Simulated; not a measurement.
# Fe2O3 (Hematite) (R-3c): further runs

The runs below take Fe2O3 (Hematite) through band structure, with PBEsol+U.

Program: an electronic-structure code. These are calculated values, not measurements. Logs are shortened: lines on timing, memory, paths and dates and some standing lists are left out, and cuts for length are marked.

## (1) The structure

The structure is trigonal, space group R-3c (No. 167). The conventional cell has a = 5.038 Å, b = 5.038 Å, c = 13.772 Å, α = 90.00°, β = 90.00°, γ = 120.00°. Around Fe (site symmetry 3) lie 6 O at 1.95 to 2.12 Å. Around O (site symmetry 2) lie 4 Fe at 1.95 to 2.12 Å.

## (2) Band structure, PBEsol+U, collinear spin, ferromagnetic start

File input.yaml:

```yaml
crystal:
  lattice:
    - [2.519, 1.4543453281, 4.5906666667]
    - [-2.519, 1.4543453281, 4.5906666667]
    - [0.0, -2.9086906562, 4.5906666667]
  atoms:
    - { symbol: Fe, position: [0.3553, 0.3553, 0.3553], spin: 3.0 }
    - { symbol: Fe, position: [0.1447, 0.1447, 0.1447], spin: 3.0 }
    - { symbol: Fe, position: [0.6447, 0.6447, 0.6447], spin: 3.0 }
    - { symbol: Fe, position: [0.8553, 0.8553, 0.8553], spin: 3.0 }
    - { symbol: O, position: [0.5559, 0.25, 0.9441] }
    - { symbol: O, position: [0.25, 0.9441, 0.5559] }
    - { symbol: O, position: [0.9441, 0.5559, 0.25] }
    - { symbol: O, position: [0.4441, 0.75, 0.0559] }
    - { symbol: O, position: [0.75, 0.0559, 0.4441] }
    - { symbol: O, position: [0.0559, 0.4441, 0.75] }
hamiltonian:
  xc: pbesol
  pseudopotentials: { kind: paw }
  hubbard: { sites: [{ species: Fe, l: d, u_eff: 2.0 }] }
magnetization:
  spin_polarized: true
kpoints:
  mp_grid: { grid: [7, 7, 7] }
  band_path:
    path:
      - [[0.0, 0.0, 0.0], [0.5, 0.0, 0.0], [0.5, 0.2335768627, -0.2335768627]]
      - [[0.7664231373, 0.5, 0.2335768627], [0.5, 0.5, 0.5], [0.0, 0.0, 0.0], [0.3667884314, 0.0, -0.3667884314]]
      - [[0.6332115686, 0.3667884314, 0.0], [0.5, 0.5, 0.0], [0.6332115686, 0.6332115686, 0.2335768627], [0.5, 0.5, 0.5]]
      - [[0.5, 0.0, 0.0], [0.7664231373, 0.3667884314, 0.3667884314]]
    npoints: 10
scf:
  occupations: { method: fermi_dirac, width: 0.05 }
  n_extra_bands: 25
output:
  forces: true
  stress: true
  eigenvalues: true
  fatbands: false
```

Potentials or basis: built-in PAW.

On the command line:

```console
$ dft run input.yaml --threads 4 --pin off --max-ram 11264MiB --backend cpu --events-out ev --progress --plain --runs-dir out
```

What it wrote:

```text
Warning: RAYON_NUM_THREADS=4 ignored (pool sized by the plan → 4); use --threads N
Fe: projections on atomic orbitals take those of the free atom [Ne] 3s2 3p6 3d6 4s2, of charge +0.00 (hamiltonian.pseudopotentials.projection_atoms); the dataset's partial waves leave at most 1.1e-6 of an orbital's norm unspanned inside its sphere
O: projections on atomic orbitals take those of the free atom [He] 2s2 2p4, of charge +0.00 (hamiltonian.pseudopotentials.projection_atoms); the dataset's partial waves leave at most 1.9e-8 of an orbital's norm unspanned inside its sphere
scf.n_extra_bands = 25 over 50 filled bands (N_el = 100.0): the run solves 75 bands
Engine: dft, aarch64-unknown-linux-gnu
Pseudopotentials: kind: paw
Pseudopotential: Fe, paw, valence charge 16, recommended cutoff 420 eV (normal), Fe.paw
Pseudopotential: O, paw, valence charge 6, recommended cutoff 420 eV (normal), O.paw
Functional definition: PBEsol
  exchange = pbesol_x
  correlation = pbesol_c
Crystal: 10 atoms, lattice volume = 100.907 Å³
Basis set: ecut = 420 eV, 1947 PW (Γ), exchange–correlation on 80×80×80 points (8 copies of the dense FFT grid, shifted against one another)
Bands: 75, of which v1, the nominal top of the filled ones, is band 50 counted from 1 (49 counted from 0)
Symmetry: 12 space group operations
Space group: R-3c (ITA 167), of the structure as read, at distance tolerance 4.7e-5 Å
Magnetic group: BNS 167.103 (UNI 1333), of the structure as read, at distance tolerance 4.7e-5 Å
k-points: 44 of 343
Non-local potential: Fe, projectors of the file, l = 0: 3, l = 1: 2, l = 2: 3, l = 3: 1
Non-local potential: O, projectors of the file, l = 0: 2, l = 1: 2, l = 2: 1
PAW form: soft (Blöchl's): semilocal exchange-correlation on the pseudo side does not see the compensation charge
PAW frozen core: Fe, regenerated for the run's functional, and the local potential with it (the file was generated under x = pbe(κ = 0.804, μ = 0.2195149727645171), c = pbe(β = 0.06672455060314922))
PAW frozen core: O, regenerated for the run's functional, and the local potential with it (the file was generated under x = pbe(κ = 0.804, μ = 0.2195149727645171), c = pbe(β = 0.06672455060314922))
PAW one-centre angular grid: Fe, 590 points (default); XC on 64 Gauss nodes
PAW one-centre angular grid: O, 110 points (default); XC on 64 Gauss nodes
Initial density: superposition of atomic densities (chi_scale 0.1, normalization cell, long waves kept (reshape's long-wave potential 0.00 eV rms))
Starting moments: Σ|m| = 12 μB on 4 of 10 sites
Initial wavefunctions: pseudopotential atomic-orbital guess
Functional: x = pbesol(κ = 0.804, μ = 0.12345679012345678), c = pbesol(β = 0.046)
SCF iter   1: F=—  HF=-21157.746432 eV  |F-HF|=—  |Δ(HF+E_count)|=         —  Δρ=2.27e-1 (↑1.18e-1 ↓2.27e-1)  dr2=1.09e2  dr2_m=4.22e0  M=7.626 μB ∫|m|=7.829 μB  β_m=0.30  ethr=3.10e-3  ⟨swp⟩=5.5  Hψ=23426  notcnv=0  defer=5
preconditioner: auto → Kerker (q_TF=auto, 2.724 Å⁻¹)  [metal: Δε(μ)=0.003 eV  Ē_g=13.953 eV  σ=0.050 eV  W_gap=0.02  n_scr=32 (ndim 8)  ℏωp=30.5 eV  f_vac=0.000  D(μ)=10.24/eV (n_scr^D=132)]
spin=Collinear: Kerker preconditioning applied to the charge; magnetization (m = ρ↑ − ρ↓) channel mixes plain (no charge-response kernel on spin).
SCF iter   2: F=—  HF=-21152.118852 eV  |F-HF|=—  |Δ(HF+E_count)|=    5.63e0  Δρ=1.66e-1 (↑8.38e-2 ↓1.66e-1)  dr2=1.97e1  dr2_m=9.83e0  M=16.540 μB ∫|m|=16.540 μB  β_m=1.00  ethr=3.10e-3  ⟨swp⟩=3.1  Hψ=14138  notcnv=0  defer=1082
[... 23 lines left out ...]
WARN: an SCF from antiferromagnetic starting moments (-4.15, 4.15, -4.15, 4.15, 0.00, 0.00, 0.00, 0.00, 0.00, 0.00 Bohr magnetons, atom by atom) was not made, by what the run has read of turns of its moments that order reads lower: the deck asks for what bars it, or types moments that do (magnetization.spin_polarized, in the input reference, names some of the keys), or the run goes by scf.lower_state_search: light, the default, which as a rule tries one only behind a close that has lost an order of both signs, or on which an open d or half-filled 4f shell of a PAW file has lost a moment that was set nearer to Hund's than to what is left; or, under a Hubbard U, one that names an f shell that the input leaves bare beside given moments, or a larger moment for a shell of low spin that is given one. standard, with a start from the atoms, tries one behind each close (in a relaxation, ahead of its steps or at their end). To set out from that order, type those moments (crystal.atoms[].spin; where shells were raised to Hund's moment, beside crystal.symmetry.detect: false) under scf.lower_state_search: light. The bands of the close that named these starting moments, or of the one ahead of a search that led to it (under cold or Methfessel-Paxton smearing those of the Gaussian ahead of it) read a cost of -3355.45 meV for the turn to them, carried on from a small turn (-3355.45 by the pairs of d shells alone)
NSCF: frozen V_eff on 94 k-points
SCF converged after 22 iterations
Magnetization: 19.8528 μB (59.9264 up, 40.0736 down)
Absolute magnetization: 19.8529 μB (∫|ρ↑−ρ↓|, with the PAW one-centre terms)
Spin contamination: 0.0219 ħ² per cell (⟨S²⟩ above its minimum at these occupations)
Per-site moments (μB) at R_I (Å): [(3.8273625826713173, 0.802588261669246), (3.8273625826713187, 0.8025882616692461), (3.827362582671316, 0.8025882616692464), (3.8273625826713187, 0.8025882616692465), (0.4301740265780267, 0.8025882616692465), (0.4301740265780262, 0.8025882616692464), (0.43017402657802595, 0.8025882616692465), (0.43017402657802595, 0.8025882616692461), (0.43017402657802617, 0.8025882616692461), (0.4301740265780259, 0.802588261669246)]
Free energy (F): -21152.383252 eV
Harris-Foulkes:  -21152.383252 eV  (|F-HF|=2.94e-9)
Internal energy: -21152.363601 eV  (E = F + TS)
E sigma→0 (E₀):  -21152.373426 eV
Entropy (-TS):   -0.019651 eV (-1.965 meV/atom)
Fermi energy:    11.397419 eV
--- Per-component energies (eV) ---
  E_band       = -1349.187192
  E_kinetic    = 2387.668154
  E_local      = -12101.292001  (includes V_loc(G=0)·N_el)
  E_nonlocal   = 1201.007233
  E_hartree    = 4862.048585
  E_xc         = -890.319478
  E_vxc        = -1146.568387  (∫ρ·V_xc dr)
  E_hubbard    = 2.869061  (on-site DFT+U / exact-exchange correction)
  E_vhub       = -17.716756  (the Hubbard potential's part of the band-sum identity)
  E_paw        = -6255.044807  (= ΣΔE_a)
  E_vpaw       = -1396.413644  (= ΣTr[D̂ρ^β])
  E_aug_tail   = 0.018758  (compensation charges beyond the density's cutoff)
  E_ewald      = -10360.247639
  E_core_change = 0.928534  (= ΣΔE_core)
  E_smearing   = -0.019651  (= −TS)
  E_closure    = 0.000000  (closes the sum)
  Σ components = -21152.383252   (vs F -21152.383252, Δ=0.00e0)
--- Forces (eV/Å), atoms counted from 1 ---
  atom   1  Fe    -0.00000000     0.00000000    -0.11114093
  atom   2  Fe    -0.00000000    -0.00000000     0.11114093
  atom   3  Fe     0.00000000    -0.00000000     0.11114093
  atom   4  Fe     0.00000000     0.00000000    -0.11114093
  atom   5  O     -0.04469569    -0.07741520     0.00000000
  atom   6  O     -0.04469569     0.07741520    -0.00000000
  atom   7  O      0.08939137    -0.00000000     0.00000000
  atom   8  O      0.04469569     0.07741520    -0.00000000
  atom   9  O      0.04469569    -0.07741520     0.00000000
  atom  10  O     -0.08939137     0.00000000     0.00000000
  max |Σ_I F_I| component: 4.13e-17 eV/Å
--- Stress (GPa, compression-positive) ---
        6.396912       0.000000       0.000000
        0.000000       6.396912      -0.000000
        0.000000      -0.000000       3.091528
  P = ⅓ Tr σ = 5.2951 GPa (52.951 kbar)
--- Band table (eV; the first three rows and the last of 88) ---
  k-point 0 ↑: bands = ["-79.7071", "-79.7046", "-79.7032", "-79.7009", "-45.8313", "-45.8313", "-45.8293", "-45.8293", "-45.8181", "-45.8117", "-45.8091", "-45.8091", "-45.8047", "-45.8047", "-45.7893", "-45.7888", "-8.4461", "-6.8588", "-6.8588", "-6.8546", "-6.7697", "-6.7697", "3.1830", "3.7092", "3.7092", "3.7314", "3.7314", "4.3402", "4.4819", "4.4819", "4.5070", "4.5070", "4.6587", "5.5059", "5.5059", "5.7631", "5.8680", "5.8680", "5.9055", "5.9055", "6.3259", "6.5863", "6.5863", "6.7144", "6.8932", "6.8932", "7.1654", "7.3992", "7.9000", "8.7129", "8.7129", "9.7933", "9.8235", "9.8235", "10.2030", "10.2030", "10.8479", "10.8479", "11.4844", "11.4844", "14.9768", "18.8473", "21.0866", "21.3785", "22.1495", "22.1495", "22.2353", "22.7640", "22.7640", "23.0565", "23.4611", "23.4935", "23.4935", "24.6935", "24.6935"]
  k-point 1 ↑: bands = ["-79.7069", "-79.7045", "-79.7033", "-79.7011", "-45.8316", "-45.8311", "-45.8298", "-45.8283", "-45.8173", "-45.8120", "-45.8091", "-45.8085", "-45.8064", "-45.8046", "-45.7895", "-45.7887", "-8.3666", "-6.9158", "-6.8639", "-6.8616", "-6.7934", "-6.7800", "3.2169", "3.6796", "3.6911", "3.8257", "3.8349", "4.1099", "4.4010", "4.4293", "4.5028", "4.6585", "4.7709", "5.3028", "5.4588", "5.6377", "5.8374", "5.8632", "5.9297", "6.0042", "6.2916", "6.5191", "6.5927", "6.6896", "6.7499", "7.2701", "7.2887", "7.7591", "7.9477", "8.7101", "8.7483", "9.5174", "9.6900", "9.7328", "10.2603", "10.2629", "10.8497", "10.8588", "11.3005", "11.3677", "15.4064", "19.1853", "20.7849", "20.8911", "21.4872", "21.7117", "22.6055", "22.6815", "23.3145", "23.3174", "23.5791", "23.7176", "23.7518", "24.8821", "25.0185"]
  k-point 2 ↑: bands = ["-79.7063", "-79.7044", "-79.7036", "-79.7017", "-45.8316", "-45.8315", "-45.8302", "-45.8248", "-45.8163", "-45.8141", "-45.8093", "-45.8088", "-45.8070", "-45.8045", "-45.7896", "-45.7887", "-8.1421", "-7.1244", "-6.8803", "-6.8709", "-6.8154", "-6.8022", "3.2957", "3.6585", "3.7113", "3.8932", "3.9821", "4.0308", "4.3217", "4.3604", "4.4085", "4.6645", "5.0124", "5.1036", "5.3920", "5.4709", "5.7178", "5.7959", "5.9395", "6.0647", "6.0700", "6.3706", "6.6728", "6.8102", "6.9532", "7.4494", "7.6953", "8.1282", "8.3042", "8.4609", "8.7079", "9.3045", "9.5587", "9.6371", "10.3302", "10.3594", "10.7307", "10.8698", "10.9948", "11.0220", "16.4326", "19.8748", "20.1077", "20.1871", "20.6408", "21.4990", "22.6093", "22.9953", "23.1023", "23.2768", "23.7652", "24.6533", "24.6885", "25.1886", "25.7581"]
  k-point 43 ↓: bands = ["-74.8366", "-74.8364", "-74.8321", "-74.8320", "-41.0726", "-41.0713", "-41.0695", "-41.0693", "-41.0662", "-41.0645", "-41.0430", "-41.0429", "-41.0404", "-41.0396", "-41.0370", "-41.0353", "-6.9517", "-6.8385", "-6.0067", "-5.9567", "-5.8877", "-5.8559", "5.5930", "5.6738", "6.0221", "6.1344", "6.4959", "6.5761", "6.6100", "6.7994", "7.0644", "7.1631", "7.3297", "7.3965", "8.4569", "8.5703", "8.7961", "8.9296", "9.1003", "9.2861", "11.9218", "11.9584", "12.0067", "12.0255", "12.2077", "12.2386", "12.3581", "12.3819", "12.5053", "12.5916", "12.6825", "12.7705", "13.3708", "13.4765", "13.6441", "13.7735", "14.0981", "14.2784", "14.5084", "14.5846", "18.6904", "18.9591", "22.1531", "22.3959", "22.7136", "23.1586", "23.3947", "23.9574", "24.0376", "24.2371", "25.4253", "25.6892", "25.8111", "26.1344", "26.2121"]
Occupation matrices written to <dir>
```

It took 43 s on 4 threads of Arm Neoverse V2, shared host; peak memory 1.2 GiB.

Results:

```yaml
Free_energy: -21152.3833 eV
Pressure: 5.3 GPa
Largest_force: 0.111 eV/Å
Band_gap_on_the_k_mesh: none (metal or under the smearing width)
Net_moment: 19.85 μB per cell
Absolute_moment: 19.85 μB per cell
Site_moments: Fe +3.83; O +0.43 μB
```

Forces on the atoms (eV/Å):
```
Fe   0.000  0.000 -0.111
Fe   0.000  0.000  0.111
Fe   0.000  0.000  0.111
Fe   0.000  0.000 -0.111
O   -0.045 -0.077  0.000
O   -0.045  0.077  0.000
O    0.089  0.000  0.000
O    0.045  0.077  0.000
O    0.045 -0.077  0.000
O   -0.089  0.000  0.000
```

Levels at the corners of the path, in eV from the Fermi level:
Spin up:
```csv
point,band 58,band 59,band 60,band 61,band 62,band 63
Γ,-0.55,0.09,0.09,3.58,7.45,9.69
L,-0.96,-0.46,-0.46,6.90,6.90,8.37
B1,-0.57,-0.28,-0.28,7.68,7.68,7.94
B,-0.57,-0.28,-0.28,7.68,7.68,7.94
Z,-0.38,-0.38,-0.38,6.20,6.20,10.22
Γ,-0.55,0.09,0.09,3.58,7.45,9.69
X,-0.46,-0.31,-0.19,7.50,7.54,7.59
Q,-0.46,-0.31,-0.19,7.50,7.54,7.59
F,-0.31,-0.26,-0.22,7.38,7.55,8.57
P1,-0.64,-0.43,-0.18,7.60,7.64,7.85
Z,-0.38,-0.38,-0.38,6.20,6.20,10.22
L,-0.96,-0.46,-0.46,6.90,6.90,8.37
P,-0.64,-0.43,-0.18,7.60,7.64,7.85
```
Spin down:
```csv
point,band 38,band 39,band 40,band 41,band 42,band 43
Γ,-1.79,-1.79,-1.73,0.32,0.37,0.37
L,-2.72,-1.81,-1.81,0.16,0.16,0.82
B1,-2.56,-2.03,-2.03,0.19,0.19,0.58
B,-2.56,-2.03,-2.03,0.19,0.19,0.58
Z,-2.35,-2.35,-2.35,0.63,0.63,0.63
Γ,-1.79,-1.79,-1.73,0.32,0.37,0.37
X,-2.30,-2.25,-1.84,0.08,0.18,0.58
Q,-2.30,-2.25,-1.84,0.08,0.18,0.58
F,-2.63,-2.37,-1.94,0.25,0.27,0.44
P1,-2.45,-2.44,-1.94,0.24,0.31,0.42
Z,-2.35,-2.35,-2.35,0.63,0.63,0.63
L,-2.72,-1.81,-1.81,0.16,0.16,0.82
P,-2.45,-2.44,-1.94,0.24,0.31,0.42
```

Eigenvalues of the final occupation matrices:
```csv
site,spin,trace,eigenvalues
site 1,1,4.98,0.99 0.99 1.00 1.00 1.00
site 1,2,0.89,0.11 0.11 0.12 0.28 0.28
site 2,1,4.98,0.99 0.99 1.00 1.00 1.00
site 2,2,0.89,0.11 0.11 0.12 0.28 0.28
site 3,1,4.98,0.99 0.99 1.00 1.00 1.00
site 3,2,0.89,0.11 0.11 0.12 0.28 0.28
site 4,1,4.98,0.99 0.99 1.00 1.00 1.00
site 4,2,0.89,0.11 0.11 0.12 0.28 0.28
```

Caveat: the magnetic or orbital state may not be the lowest; the pressure holds a Pulay correction of +0.8 GPa for the finite cutoff; only a ferromagnetic start was run, and an antiferromagnetic order may lie lower in energy; the PAW data sets come from PBE, with cores solved anew for the run's functional, which leaves a small shift of forces and pressure.

(Continued in part 2 of 3.)
